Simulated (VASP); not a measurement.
# BaH2 (Pnma) in VASP: notebook

The runs below take BaH2 through electric field gradients, with PBE, r2SCAN.

Everything below comes from runs of VASP 6.6.1. Logs are shortened: lines on timing, memory, paths and dates and some standing lists are left out, and cuts for length are marked.

### 1 The structure

Symmetry: Pnma, No. 62, orthorhombic system. The conventional cell has a = 6.843 Å, b = 4.178 Å, c = 7.891 Å, α = 90.00°, β = 90.00°, γ = 90.00°. Ba (site symmetry m) has 7 H at 2.61 to 2.92 Å as nearest neighbours. Around H (site symmetry m) lie 5 Ba at 2.81 to 3.02 Å and 5 H at 3.10 to 3.19 Å. H (site symmetry m) is surrounded by 4 Ba at 2.61 to 2.65 Å.

The cell comes from a database or a generator and needn't be the stable form of this composition.

### 2 Electric field gradients, PBE

File INCAR:

```
SYSTEM = BaH2
PREC     = Accurate       ! precision mode
ENCUT    = 520            ! plane-wave cutoff, eV
EDIFF    = 1E-8           ! SCF threshold, eV
ISMEAR   = -1             ! smearing method
SIGMA    = 0.02           ! smearing width, eV
LREAL    = .False.        ! projectors in reciprocal space
LASPH    = .True.         ! aspherical terms in the spheres
NELM     = 60             ! most SCF steps
ALGO     = Normal         ! electronic algorithm
ISIF     = 2              ! what is computed and relaxed
LWAVE    = .False.        ! write WAVECAR
LCHARG   = .False.        ! write CHGCAR
GGA      = PE             ! functional
LEFG     = .True.       
NBANDS   = 36             ! bands
```

File KPOINTS:

```
Automatic mesh
0
Gamma
  3 5 3
  0 0 0
```

File POSCAR:

```
BaH2
1.0
    6.8427980200      0.0000000000      0.0000000000
    0.0000000000      4.1782928000      0.0000000000
    0.0000000000      0.0000000000      7.8907574300
Ba H
4 8
Direct
    0.7605195900      0.2500000000      0.3871137100
    0.2394804100      0.7500000000      0.6128862900
    0.2605195900      0.2500000000      0.1128862900
    0.7394804100      0.7500000000      0.8871137100
    0.5281610900      0.2500000000      0.6808227800
    0.4718389100      0.7500000000      0.3191772200
    0.0281610900      0.2500000000      0.8191772200
    0.9718389100      0.7500000000      0.1808227800
    0.3549160500      0.7500000000      0.9284304700
    0.6450839500      0.2500000000      0.0715695300
    0.8549160500      0.7500000000      0.5715695300
    0.1450839500      0.2500000000      0.4284304700
```

Potentials or basis: VASP PAW PBE potentials, release 64 (Ba_sv, H).

Launch:

```
$ cat potpaw_PBE.64/Ba_sv/POTCAR potpaw_PBE.64/H/POTCAR > POTCAR
$ mpirun -np 1 vasp_std > vasp.out
```

OUTCAR:

```text
SYSTEM = BaH2
   PREC = Accurate
   ENCUT = 520
   EDIFF = 1E-8
   ISMEAR = -1
   LREAL = .False.
   LASPH = .True.
   NELM = 60
   ISIF = 2
   GGA = PE

 ion  position               nearest neighbor table
   1  0.761  0.250  0.387-  10 2.61  11 2.63  11 2.63  12 2.65   5 2.81   3 4.05   3 4.05   2 4.28
                             2 4.28   4 4.47   4 4.47   4 4.47   4 4.47   2 4.50   2 4.50
   2  0.239  0.750  0.613-   9 2.61  12 2.63  12 2.63  11 2.65   6 2.81   4 4.05   4 4.05   1 4.28
                             1 4.28   3 4.47   3 4.47   3 4.47   3 4.47   1 4.50   1 4.50
   3  0.261  0.250  0.113-  12 2.61   9 2.63   9 2.63  10 2.65   7 2.81   1 4.05   1 4.05   4 4.28
                             4 4.28   2 4.47   2 4.47   2 4.47   2 4.47   4 4.50   4 4.50
   4  0.739  0.750  0.887-  11 2.61  10 2.63  10 2.63   9 2.65   8 2.81   2 4.05   2 4.05   3 4.28
                             3 4.28   1 4.47   1 4.47   1 4.47   1 4.47   3 4.50   3 4.50
   5  0.528  0.250  0.681-   1 2.81
   6  0.472  0.750  0.319-   2 2.81
   7  0.028  0.250  0.819-   3 2.81
   8  0.972  0.750  0.181-   4 2.81
   9  0.355  0.750  0.928-   2 2.61   3 2.63   3 2.63   4 2.65
  10  0.645  0.250  0.072-   1 2.61   4 2.63   4 2.63   3 2.65
  11  0.855  0.750  0.572-   4 2.61   1 2.63   1 2.63   2 2.65
  12  0.145  0.250  0.428-   3 2.61   2 2.63   2 2.63   1 2.65

  LATTYP: Found a simple orthorhombic cell.
 ALAT       =     4.1782928000
 B/A-ratio  =     1.6377018911
 C/A-ratio  =     1.8885123202

  Lattice vectors:

 A1 = (   0.0000000000,  -4.1782928000,   0.0000000000)
 A2 = (   6.8427980200,   0.0000000000,   0.0000000000)
 A3 = (   0.0000000000,   0.0000000000,   7.8907574300)

Analysis of symmetry for initial positions (statically):
=====================================================================
 Subroutine PRICEL returns:
 Original cell was already a primitive cell.

 Routine SETGRP: Setting up the symmetry group for a
 simple orthorhombic supercell.

 Subroutine GETGRP returns: Found  8 space group operations
 (whereof  2 operations were pure point group operations)
 out of a pool of  8 trial point group operations.

The static configuration has the point symmetry S_2 .
 The point group associated with its full space group is D_2h.

Analysis of symmetry for dynamics (positions and initial velocities):
=====================================================================
 Subroutine PRICEL returns:
 Original cell was already a primitive cell.

 Routine SETGRP: Setting up the symmetry group for a
 simple orthorhombic supercell.

 Subroutine GETGRP returns: Found  8 space group operations
 (whereof  2 operations were pure point group operations)
 out of a pool of  8 trial point group operations.

The dynamic configuration has the point symmetry S_2 .
 The point group associated with its full space group is D_2h.

 Subroutine INISYM returns: Found  8 space group operations
 (whereof  2 operations are pure point group operations),
 and found     1 'primitive' translations

----------------------------------------------------------------------------------------

                                     Primitive cell

  volume of cell :     225.6063

  direct lattice vectors                    reciprocal lattice vectors
     6.842798020  0.000000000  0.000000000     0.146139050  0.000000000  0.000000000
     0.000000000  4.178292800  0.000000000     0.000000000  0.239332198  0.000000000
     0.000000000  0.000000000  7.890757430     0.000000000  0.000000000  0.126730546

  length of vectors
     6.842798020  4.178292800  7.890757430     0.146139050  0.239332198  0.126730546

  position of ions in fractional coordinates (direct lattice)
     0.760519590  0.250000000  0.387113710
     0.239480410  0.750000000  0.612886290
     0.260519590  0.250000000  0.112886290
     0.739480410  0.750000000  0.887113710
     0.528161090  0.250000000  0.680822780
     0.471838910  0.750000000  0.319177220
     0.028161090  0.250000000  0.819177220
     0.971838910  0.750000000  0.180822780
     0.354916050  0.750000000  0.928430470
     0.645083950  0.250000000  0.071569530
[... 103 lines left out ...]
   AEXX    =    0.0000 exact exchange contribution
   IVDW    =     0    specifies the selected vdW correction
   LEPSILON=     F    determine dielectric tensor
   LRPA    =     F    only Hartree local field effects (RPA)
 non-spin polarized calculation
  energy-cutoff  :      520.00
  volume of cell :      225.61
 maximum number of plane-waves:      6095
 NGX is ok and might be reduce to    54
   NGX = 25   NGY = 15   NGZ = 29

 number of electron      48.0000001 magnetization

 Free energy of the ion-electron system (eV)
  ---------------------------------------------------
  ext. energy  EPLUGINS =         0.00000000
  ---------------------------------------------------
  free energy    TOTEN  =       -40.59194648 eV

  energy without entropy =      -40.59194648  energy(sigma->0) =      -40.59194648

 E-fermi :   0.2587     XC(G=0):  -8.2766

 val. band max:       -0.1573366740   @ k =   0.0000   0.0000   0.0000
 cond. band min:       2.7583717114   @ k =   0.3333   0.4000   0.0000
 fundamental gap:      2.9157083855
 Fermi energy:         0.2586630337

 k-point     1 :       0.0000    0.0000    0.0000
  band No.  band energies     occupation
      1     -26.2562      2.00000
      2     -26.1860      2.00000
      3     -26.1775      2.00000
      4     -26.1689      2.00000
      5     -11.9605      2.00000
      6     -11.7496      2.00000
[... 457 lines left out ...]
     35       6.1737      0.00000
     36       6.6744      0.00000

------------------------ aborting loop because EDIFF is reached ----------------------------------------

  FORCE on cell =-STRESS in cart. coord.  units (eV):
  Direction    XX          YY          ZZ          XY          YZ          ZX
  --------------------------------------------------------------------------------------
  -------------------------------------------------------------------------------------
  Total        0.0273997     -0.1905813     -0.0847906      0.0000000      0.0000000      0.0000000
  in kB        0.1945828     -1.3534417     -0.6021532      0.0000000      0.0000000      0.0000000
  external PRESSURE =      -0.5870040 kB  Pullay stress =       0.0000000 kB

 VOLUME and BASIS-vectors are now :
 -----------------------------------------------------------------------------
  energy-cutoff  :      520.00
  volume of cell :      225.61
      direct lattice vectors                 reciprocal lattice vectors
     6.842798020  0.000000000  0.000000000     0.146139050  0.000000000  0.000000000
     0.000000000  4.178292800  0.000000000     0.000000000  0.239332198  0.000000000
     0.000000000  0.000000000  7.890757430     0.000000000  0.000000000  0.126730546

 POSITION                                       TOTAL-FORCE (eV/Angst)
 -----------------------------------------------------------------------------------
      5.20408      1.04457      3.05462         0.006542     -0.000000      0.021362
      1.63872      3.13372      4.83614        -0.006542     -0.000000     -0.021362
      1.78268      1.04457      0.89076         0.006542     -0.000000     -0.021362
      5.06012      3.13372      7.00000        -0.006542      0.000000      0.021362
      3.61410      1.04457      5.37221         0.005334      0.000000     -0.012182
      3.22870      3.13372      2.51855        -0.005334     -0.000000      0.012182
      0.19270      1.04457      6.46393         0.005334     -0.000000      0.012182
      6.65010      3.13372      1.42683        -0.005334     -0.000000     -0.012182
      2.42862      3.13372      7.32602         0.000799     -0.000000      0.008134
      4.41418      1.04457      0.56474        -0.000799      0.000000     -0.008134
      5.85002      3.13372      4.51012         0.000799     -0.000000     -0.008134
      0.99278      1.04457      3.38064        -0.000799     -0.000000      0.008134
 -----------------------------------------------------------------------------------
    total drift:                                0.000000      0.000000      0.000000

  FREE ENERGIE OF THE ION-ELECTRON SYSTEM (eV)
  ---------------------------------------------------
  free  energy   TOTEN  =       -40.5919464845 eV

  energy  without entropy=      -40.5919464845  energy(sigma->0) =      -40.59194648

 Electric field gradients (V/A^2)
---------------------------------------------------------------------
 ion       V_xx      V_yy      V_zz      V_xy      V_xz      V_yz
---------------------------------------------------------------------
   1      38.099    -2.981   -35.118     0.000   -35.070     0.000
   2      38.099    -2.981   -35.118    -0.000   -35.070     0.000
   3      38.099    -2.981   -35.118    -0.000    35.070     0.000
   4      38.099    -2.981   -35.118    -0.000    35.070    -0.000
   5       0.092     0.176    -0.268     0.000     0.052    -0.000
   6       0.092     0.176    -0.268     0.000     0.052    -0.000
   7       0.092     0.176    -0.268    -0.000    -0.052     0.000
   8       0.092     0.176    -0.268     0.000    -0.052     0.000
   9      -0.394    -0.142     0.536     0.000    -0.214    -0.000
  10      -0.394    -0.142     0.536     0.000    -0.214     0.000
  11      -0.394    -0.142     0.536     0.000     0.214    -0.000
  12      -0.394    -0.142     0.536    -0.000     0.214    -0.000
---------------------------------------------------------------------

 Electric field gradients after diagonalization (V/A^2)
 (convention: |V_zz| > |V_xx| > |V_yy|)
----------------------------------------------------------------------
 ion       V_xx      V_yy      V_zz     asymmetry (V_yy - V_xx)/ V_zz
----------------------------------------------------------------------
   1     -49.205    -2.981    52.186       0.886
   2     -49.205    -2.981    52.186       0.886
   3     -49.205    -2.981    52.186       0.886
   4     -49.205    -2.981    52.186       0.886
   5       0.176     0.100    -0.276       0.275
   6       0.176     0.100    -0.276       0.275
   7       0.176     0.100    -0.276       0.275
   8       0.176     0.100    -0.276       0.275
   9      -0.441    -0.142     0.583       0.512
  10      -0.441    -0.142     0.583       0.512
  11      -0.441    -0.142     0.583       0.512
  12      -0.441    -0.142     0.583       0.512
----------------------------------------------------------------------

           NMR quadrupolar parameters

 Cq : quadrupolar parameter    Cq=e*Q*V_zz/h
 eta: asymmetry parameters     (V_yy - V_xx)/ V_zz
 Q  : nuclear electric quadrupole moment in mb (millibarn)
----------------------------------------------------------------------
 ion       Cq(MHz)       eta       Q (mb)
----------------------------------------------------------------------
   1       0.126       0.886       1.000
   2       0.126       0.886       1.000
   3       0.126       0.886       1.000
   4       0.126       0.886       1.000
   5      -0.001       0.275       1.000
   6      -0.001       0.275       1.000
   7      -0.001       0.275       1.000
   8      -0.001       0.275       1.000
   9       0.001       0.512       1.000
  10       0.001       0.512       1.000
  11       0.001       0.512       1.000
  12       0.001       0.512       1.000
----------------------------------------------------------------------
```

Wall time 2.2 min (1 thread of Intel Xeon Platinum 8488C (Sapphire Rapids), shared host); peak memory 0.33 GiB.

Results:

* Free energy: -40.5919 eV
* Pressure: -0.1 GPa
* Largest force: 0.022 eV/Å
* Band gap on the k mesh: 2.92 eV, indirect (least direct gap 3.41 eV)

Forces in eV/Å, atoms in the order of the input:
```
Ba   0.007  0.000  0.021
Ba  -0.007  0.000 -0.021
Ba   0.007  0.000 -0.021
Ba  -0.007  0.000  0.021
H    0.005  0.000 -0.012
H   -0.005  0.000  0.012
H    0.005  0.000  0.012
H   -0.005  0.000 -0.012
H    0.001  0.000  0.008
H   -0.001  0.000 -0.008
H    0.001  0.000 -0.008
H   -0.001  0.000  0.008
```

Electric field gradients, principal values (V/Å²):
| atom | Vxx | Vyy | Vzz |
| --- | --- | --- | --- |
| 1 Ba | -2.981 | -49.205 | 52.186 |
| 2 Ba | -2.981 | -49.205 | 52.186 |
| 3 Ba | -2.981 | -49.205 | 52.186 |
| 4 Ba | -2.981 | -49.205 | 52.186 |
| 5 H | 0.100 | 0.176 | -0.276 |
| 6 H | 0.100 | 0.176 | -0.276 |
| 7 H | 0.100 | 0.176 | -0.276 |
| 8 H | 0.100 | 0.176 | -0.276 |
| 9 H | -0.142 | -0.441 | 0.583 |
| 10 H | -0.142 | -0.441 | 0.583 |
| 11 H | -0.142 | -0.441 | 0.583 |
| 12 H | -0.142 | -0.441 | 0.583 |

Caveat: spin-orbit coupling is left out, which moves the levels of the heavy elements; an odd mesh through Γ misses points on the zone boundary, where band edges often lie.

[end of part 1 of 3]
